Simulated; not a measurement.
# CdCl2: energies, forces and stress near the listed structure

How do energy, forces, pressure and gap of CdCl2 change under random distortions, further strains and shifts, swapped elements, distortions that keep the symmetry? Each case is one self-consistent run.

Method: DFT PBE, scalar-relativistic, plane waves, PAW.

1 further run of the same task is left out (set aside as unsound or not needed).

## (1) The structure to begin with

Symmetry: R-3m, No. 166, trigonal system. Conventional cell: a = 3.853 Å, b = 3.853 Å, c = 17.458 Å, α = 90.00°, β = 90.00°, γ = 120.00°. Cd (site symmetry -3m) is surrounded by 6 Cl at 2.66 Å. Around Cl (site symmetry 3m) lie 3 Cd at 2.66 Å.

Structure file:

```
CELL_PARAMETERS angstrom
1.92673 1.11240 5.81921
-1.92673 1.11240 5.81921
0.00000 -2.22479 5.81921
ATOMIC_POSITIONS crystal
Cd 0.00000 0.00000 0.00000
Cl 0.75000 0.75000 0.75000
Cl 0.25000 0.25000 0.25000
```

The structure comes from the Crystallography Open Database.

## (2) A distortion that keeps the symmetry

What differs from the listed cell: strain xx, yy, zz, yz, xz, xy = -4.1, -4.1, +1.9, +0.0, +0.0, +0.0 %; atoms moved by 0.03 Å root mean square, at most 0.04 Å.

Input file input.yaml:

```yaml
crystal:
  lattice:
    - [1.848194447, 1.0670555615, 5.9311726858]
    - [-1.848194447, 1.0670555615, 5.9311726858]
    - [0.0, -2.134111123, 5.9311726858]
  atoms:
    - { symbol: Cd, position: [0.0, 0.0, 0.0] }
    - { symbol: Cl, position: [0.7521046579, 0.7521046579, 0.7521046579] }
    - { symbol: Cl, position: [0.2478953421, 0.2478953421, 0.2478953421] }
basis:
  ecutwfc: 420
kpoints:
  mp_grid: { grid: [9, 9, 9] }
hamiltonian:
  xc: pbe
scf:
  occupations: { method: gaussian, width: 0.02 }
output:
  forces: true
  stress: true
  eigenvalues: true
  populations: true
```

Launch:

```
$ dft run input.yaml --threads 1 --pin off --max-ram 1331MiB --backend cpu --events-out ev --progress --plain --runs-dir out
```

The log of the run, shortened:

```text
Warning: RAYON_NUM_THREADS=1 ignored (pool sized by the plan → 1); use --threads N
[...]
Pseudopotentials: kind: paw
Pseudopotential: Cd, paw, valence charge 20, recommended cutoff 420 eV (normal), Cd.paw
Pseudopotential: Cl, paw, valence charge 7, recommended cutoff 420 eV (normal), Cl.paw
Functional definition: PBE
[...]
Crystal: 3 atoms, lattice volume = 70.182 Å³
Basis set: ecut = 420 eV, 1387 PW (Γ), FFT grids on a1−a3, a2−a3, a3, exchange–correlation on 50×50×90 points (8 copies of the dense FFT grid, shifted against one another)
Bands: 21, of which v1, the nominal top of the filled ones, is band 17 counted from 1 (16 counted from 0)
Symmetry: 12 space group operations
Space group: R-3m (ITA 166), of the structure as read, at distance tolerance 4.1e-5 Å
k-points: 85 of 729
[...]
SCF iter   1: F=—  HF=-10416.607308 eV  |F-HF|=—  |Δ(HF+E_count)|=         —  Δρ=4.88e-4  dr2=1.02e-4  ethr=1.77e-3  ⟨swp⟩=6.1  Hψ=8177  notcnv=0
[...]
SCF iter   6: F=-10416.608420 eV  HF=-10416.608420 eV  |F-HF|=2.77e-8  |Δ(HF+E_count)|=   3.25e-8  Δρ=5.00e-6  dr2=8.22e-9  ethr=2.94e-10  ⟨swp⟩=3.0  Hψ=6523  notcnv=0
[...]
SCF converged after 6 iterations
Free energy (F): -10416.608420 eV
[...]
E sigma→0 (E₀):  -10416.608420 eV
Fermi energy:    6.502456 eV
[...]
--- Forces (eV/Å), atoms counted from 1 ---
  atom   1  Cd     0.00000000     0.00000000    -0.00000000
  atom   2  Cl    -0.00000000    -0.00000000    -0.01870456
  atom   3  Cl     0.00000000     0.00000000     0.01870456
[...]
--- Stress (GPa, compression-positive) ---
        5.223529       0.000000       0.000000
        0.000000       5.223529       0.000000
        0.000000       0.000000       2.473520
  P = ⅓ Tr σ = 4.3069 GPa (43.069 kbar)
--- Band table (eV; the first three rows and the last of 85) ---
  k-point 0: bands = ["-95.5156", "-56.6106", "-56.6106", "-56.5887", "-9.2983", "-8.5601", "-1.9312", "-1.9312", "-1.8267", "-1.4973", "-1.4973", "1.2424", "4.1309", "4.1309", "4.2601", "4.5763", "4.5763", "8.2992", "11.0803", "14.1796", "14.1796"]
[...]
--- Löwdin populations: 3 sites ---
  site symbol       q [e]
     0     Cd     18.6615
     1     Cl      7.5721
     2     Cl      7.5721
  spilling = 0.005716 (of n_electrons = 34.000000)
```

It took 2.8 s on 1 thread of an x86-64 CPU, shared host; peak memory 0.44 GiB.

Per atom:

```
atom  Löwdin electrons
 Cd1             18.66
 Cl2              7.57
 Cl3              7.57
```

The Löwdin counts miss 0.19 of the 34 electrons, which the atomic orbitals do not span, so they are no charges.

## (3) A distortion that keeps the symmetry

What differs from the listed cell: strain xx, yy, zz, yz, xz, xy = +5.1, +5.1, -3.9, +0.0, +0.0, +0.0 %; atoms moved by 0.15 Å root mean square, at most 0.18 Å.

Input file input.yaml:

```yaml
crystal:
  lattice:
    - [2.0256653516, 1.169518436, 5.5942985572]
    - [-2.0256653516, 1.169518436, 5.5942985572]
    - [0.0, -2.3390368721, 5.5942985572]
  atoms:
    - { symbol: Cd, position: [0.0, 0.0, 0.0] }
    - { symbol: Cl, position: [0.7394767104, 0.7394767104, 0.7394767104] }
    - { symbol: Cl, position: [0.2605232896, 0.2605232896, 0.2605232896] }
basis:
  ecutwfc: 420
kpoints:
  mp_grid: { grid: [9, 9, 9] }
hamiltonian:
  xc: pbe
scf:
  occupations: { method: gaussian, width: 0.02 }
output:
  forces: true
  stress: true
  eigenvalues: true
  populations: true
```

Launch:

```
$ dft run input.yaml --threads 1 --pin off --max-ram 1331MiB --backend cpu --events-out ev --progress --plain --runs-dir out
```

The log of the run, shortened:

```text
Warning: RAYON_NUM_THREADS=1 ignored (pool sized by the plan → 1); use --threads N
[...]
Pseudopotentials: kind: paw
Pseudopotential: Cd, paw, valence charge 20, recommended cutoff 420 eV (normal), Cd.paw
Pseudopotential: Cl, paw, valence charge 7, recommended cutoff 420 eV (normal), Cl.paw
Functional definition: PBE
[...]
Crystal: 3 atoms, lattice volume = 79.519 Å³
Basis set: ecut = 420 eV, 1555 PW (Γ), FFT grids on a1−a3, a2−a3, a3, exchange–correlation on 60×60×90 points (8 copies of the dense FFT grid, shifted against one another)
Bands: 21, of which v1, the nominal top of the filled ones, is band 17 counted from 1 (16 counted from 0)
Symmetry: 12 space group operations
Space group: R-3m (ITA 166), of the structure as read, at distance tolerance 4.3e-5 Å
k-points: 85 of 729
[...]
SCF converged after 6 iterations
Free energy (F): -10416.618462 eV
[...]
E sigma→0 (E₀):  -10416.618462 eV
Fermi energy:    4.898049 eV
[...]
--- Forces (eV/Å), atoms counted from 1 ---
  atom   1  Cd     0.00000000     0.00000000     0.00000000
  atom   2  Cl     0.00000000    -0.00000000     0.68272156
  atom   3  Cl    -0.00000000     0.00000000    -0.68272156
[...]
--- Stress (GPa, compression-positive) ---
        1.391307       0.000000       0.000000
        0.000000       1.391307      -0.000000
        0.000000      -0.000000       4.001519
  P = ⅓ Tr σ = 2.2614 GPa (22.614 kbar)
--- Band table (eV; the first three rows and the last of 85) ---
  k-point 0: bands = ["-96.9525", "-58.0687", "-58.0222", "-58.0222", "-10.5319", "-9.6155", "-3.4003", "-3.4003", "-3.1073", "-2.9094", "-2.9094", "0.7747", "2.3848", "2.3848", "2.8391", "2.8391", "3.1980", "6.5325", "9.1781", "11.5605", "11.5605"]
[...]
--- Löwdin populations: 3 sites ---
  site symbol       q [e]
     0     Cd     18.6331
     1     Cl      7.5969
     2     Cl      7.5969
  spilling = 0.005089 (of n_electrons = 34.000000)
```

Wall time 3.3 s (1 thread of an x86-64 CPU, shared host); peak memory 0.46 GiB.

By site:

```
atom  Löwdin electrons
 Cd1             18.63
 Cl2              7.60
 Cl3              7.60
```

The Löwdin counts miss 0.17 of the 34 electrons, which the atomic orbitals do not span, so they are no charges.

## (4) A change within the space group

Against the listed cell: strain xx, yy, zz, yz, xz, xy = -0.9, -0.9, +0.6, +0.0, +0.0, +0.0 %; atoms moved by 0.03 Å root mean square, at most 0.04 Å.

Input file input.yaml:

```yaml
crystal:
  lattice:
    - [1.9084817622, 1.1018624592, 5.8513913021]
    - [-1.9084817622, 1.1018624592, 5.8513913021]
    - [0.0, -2.2037249183, 5.8513913021]
  atoms:
    - { symbol: Cd, position: [0.0, 0.0, 0.0] }
    - { symbol: Cl, position: [0.7521046579, 0.7521046579, 0.7521046579] }
    - { symbol: Cl, position: [0.2478953421, 0.2478953421, 0.2478953421] }
basis:
  ecutwfc: 420
kpoints:
  mp_grid: { grid: [9, 9, 9] }
hamiltonian:
  xc: pbe
scf:
  occupations: { method: gaussian, width: 0.02 }
output:
  forces: true
  stress: true
  eigenvalues: true
```

Launch:

```
$ dft run input.yaml --threads 1 --pin off --max-ram 1331MiB --backend cpu --events-out ev --progress --plain --runs-dir out
```

The log of the run, shortened:

```text
Warning: RAYON_NUM_THREADS=1 ignored (pool sized by the plan → 1); use --threads N
[...]
Pseudopotentials: kind: paw
Pseudopotential: Cd, paw, valence charge 20, recommended cutoff 420 eV (normal), Cd.paw
Pseudopotential: Cl, paw, valence charge 7, recommended cutoff 420 eV (normal), Cl.paw
Functional definition: PBE
[...]
Crystal: 3 atoms, lattice volume = 73.829 Å³
Basis set: ecut = 420 eV, 1453 PW (Γ), FFT grids on a1−a3, a2−a3, a3, exchange–correlation on 54×54×90 points (8 copies of the dense FFT grid, shifted against one another)
Bands: 21, of which v1, the nominal top of the filled ones, is band 17 counted from 1 (16 counted from 0)
Symmetry: 12 space group operations
Space group: R-3m (ITA 166), of the structure as read, at distance tolerance 4.2e-5 Å
k-points: 85 of 729
[...]
SCF iter   1: F=—  HF=-10416.693608 eV  |F-HF|=—  |Δ(HF+E_count)|=         —  Δρ=4.00e-4  dr2=5.83e-5  ethr=1.77e-3  ⟨swp⟩=6.1  Hψ=8206  notcnv=0
[...]
SCF iter   6: F=-10416.694713 eV  HF=-10416.694713 eV  |F-HF|=3.28e-9  |Δ(HF+E_count)|=   1.48e-8  Δρ=2.88e-6  dr2=7.33e-9  ethr=1.87e-10  ⟨swp⟩=2.1  Hψ=6172  notcnv=0
[...]
SCF converged after 6 iterations
Free energy (F): -10416.694713 eV
[...]
E sigma→0 (E₀):  -10416.694713 eV
Fermi energy:    5.740375 eV
[...]
--- Forces (eV/Å), atoms counted from 1 ---
  atom   1  Cd     0.00000000     0.00000000     0.00000000
  atom   2  Cl    -0.00000000    -0.00000000    -0.27605798
  atom   3  Cl     0.00000000     0.00000000     0.27605798
[...]
--- Stress (GPa, compression-positive) ---
        1.537812       0.000000       0.000000
        0.000000       1.537812      -0.000000
        0.000000      -0.000000       0.575943
  P = ⅓ Tr σ = 1.2172 GPa (12.172 kbar)
--- Band table (eV; the first three rows and the last of 85) ---
  k-point 0: bands = ["-96.1476", "-57.2350", "-57.2350", "-57.2269", "-9.6865", "-8.9825", "-2.4797", "-2.4797", "-2.3526", "-2.1008", "-2.1008", "0.8958", "3.4905", "3.4905", "3.8124", "3.8505", "3.8505", "7.4279", "10.3035", "13.2126", "13.2126"]
[...]
```

It took 2.5 s on 1 thread of an x86-64 CPU, shared host; peak memory 0.46 GiB.

## (5) Substitution of an element, cell strained: Cd → Zn, first probe

Against the listed cell: Zn takes all sites of Cd, and lengths are scaled by 0.962 as a first guess of the size; strain xx, yy, zz, yz, xz, xy = +3.8, +3.8, +3.8, +0.0, +0.0, +0.0 %.

Input file input.yaml:

```yaml
crystal:
  lattice:
    - [1.9232309305, 1.1103778955, 5.8086493975]
    - [-1.9232309305, 1.1103778955, 5.8086493975]
    - [0.0, -2.2207557909, 5.8086493975]
  atoms:
    - { symbol: Zn, position: [0.0, 0.0, 0.0] }
    - { symbol: Cl, position: [0.75, 0.75, 0.75] }
    - { symbol: Cl, position: [0.25, 0.25, 0.25] }
basis:
  ecutwfc: 420
kpoints:
  mp_grid: { grid: [6, 6, 6] }
hamiltonian:
  xc: pbe
scf:
  occupations: { method: gaussian, width: 0.1 }
output:
  forces: true
  stress: true
  eigenvalues: true
```

Launch:

```
$ dft run input.yaml --threads 1 --pin off --max-ram 1331MiB --backend cpu --events-out ev --progress --plain --runs-dir out
```

The log of the run, shortened:

```text
Warning: RAYON_NUM_THREADS=1 ignored (pool sized by the plan → 1); use --threads N
[...]
Pseudopotentials: kind: paw
Pseudopotential: Zn, paw, valence charge 12, recommended cutoff 420 eV (normal), Zn.paw
Pseudopotential: Cl, paw, valence charge 7, recommended cutoff 420 eV (normal), Cl.paw
Functional definition: PBE
[...]
Crystal: 3 atoms, lattice volume = 74.427 Å³
Basis set: ecut = 420 eV, 1453 PW (Γ), FFT grids on a1−a3, a2−a3, a3, exchange–correlation on 54×54×90 points (8 copies of the dense FFT grid, shifted against one another)
Bands: 17, of which v1, the nominal top of the filled ones, is band 13 counted from 1 (12 counted from 0)
Symmetry: 12 space group operations
Space group: R-3m (ITA 166), of the structure as read, at distance tolerance 4.2e-5 Å
k-points: 32 of 216
[...]
SCF iter   1: F=—  HF=-5480.920229 eV  |F-HF|=—  |Δ(HF+E_count)|=         —  Δρ=6.51e-4  dr2=2.14e-4  ethr=1.77e-3  ⟨swp⟩=5.6  Hψ=2856  notcnv=0
[...]
SCF iter   7: F=-5480.919547 eV  HF=-5480.919547 eV  |F-HF|=1.47e-8  |Δ(HF+E_count)|=   5.44e-8  Δρ=4.72e-6  dr2=2.33e-8  ethr=3.85e-10  ⟨swp⟩=4.0  Hψ=1857  notcnv=0
[...]
SCF converged after 7 iterations
Free energy (F): -5480.919547 eV
[...]
E sigma→0 (E₀):  -5480.919547 eV
Fermi energy:    3.088592 eV
[...]
--- Forces (eV/Å), atoms counted from 1 ---
  atom   1  Zn     0.00000000     0.00000000    -0.00000000
  atom   2  Cl     0.00000000    -0.00000000    -1.06703949
  atom   3  Cl     0.00000000     0.00000000     1.06703949
[...]
--- Stress (GPa, compression-positive) ---
       -6.944599       0.000000       0.000000
        0.000000      -6.944599       0.000000
       -0.000000       0.000000      -4.803451
  P = ⅓ Tr σ = -6.2309 GPa (-62.309 kbar)
--- Band table (eV; the first three rows and the last of 32) ---
  k-point 0: bands = ["-11.9217", "-11.2332", "-3.4102", "-3.4102", "-3.3645", "-3.1916", "-3.1916", "-1.4392", "1.1990", "1.1990", "1.2671", "1.2671", "1.6200", "4.5510", "7.7882", "10.1169", "10.1169"]
[...]
```

It took 1.1 s on 1 thread of an x86-64 CPU, shared host; peak memory 0.4 GiB.

(Continued in part 2 of 2.)
